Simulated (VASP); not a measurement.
Here is a VASP 6.6.1 calculation.

File INCAR:

```
SYSTEM = SrHg
PREC     = Accurate       ! precision mode
ENCUT    = 520            ! plane-wave cutoff, eV
EDIFF    = 1E-6           ! SCF threshold, eV
ISMEAR   = -1             ! smearing method
SIGMA    = 0.05           ! smearing width, eV
LREAL    = .FALSE.        ! projectors in reciprocal space
LASPH    = .TRUE.         ! aspherical terms in the spheres
NELM     = 100            ! most SCF steps
ALGO     = Normal         ! electronic algorithm
ISIF     = 2              ! what is computed and relaxed
LWAVE    = .FALSE.        ! write WAVECAR
LCHARG   = .FALSE.        ! write CHGCAR
GGA      = PE             ! functional
NBANDS   = 18             ! bands
```

KPOINTS

```
Automatic mesh
0
G
  11 11 11
  0 0 0
```

Contents of POSCAR:

```
SrHg
1.0
    4.0155419777      0.0000000000      0.0000000000
    0.0000000000      4.0155419777      0.0000000000
    0.0000000000      0.0000000000      4.0155419777
Sr Hg
1 1
Direct
    0.5000000000      0.5000000000      0.5000000000
    0.0000000000      0.0000000000      0.0000000000
```

Potentials or basis: VASP PAW PBE potentials, release 64 (Sr_sv, Hg).

The run is started by

```bash
$ cat potpaw_PBE.64/Sr_sv/POTCAR potpaw_PBE.64/Hg/POTCAR > POTCAR
$ mpirun -np 1 vasp_std > vasp.out
```

What does it give for the pressure?

0.1 GPa.

What does it give for the band gap on the k mesh?

None (metal or under the smearing width).

The run has no spin-orbit coupling, so splittings on Hg are missing.

Run time: the PBE single point behind this (2 atoms in its input) took 19 s of wall time on one MPI rank of Intel Xeon 6975P-C (Granite Rapids). The host was shared, so the time is rough.
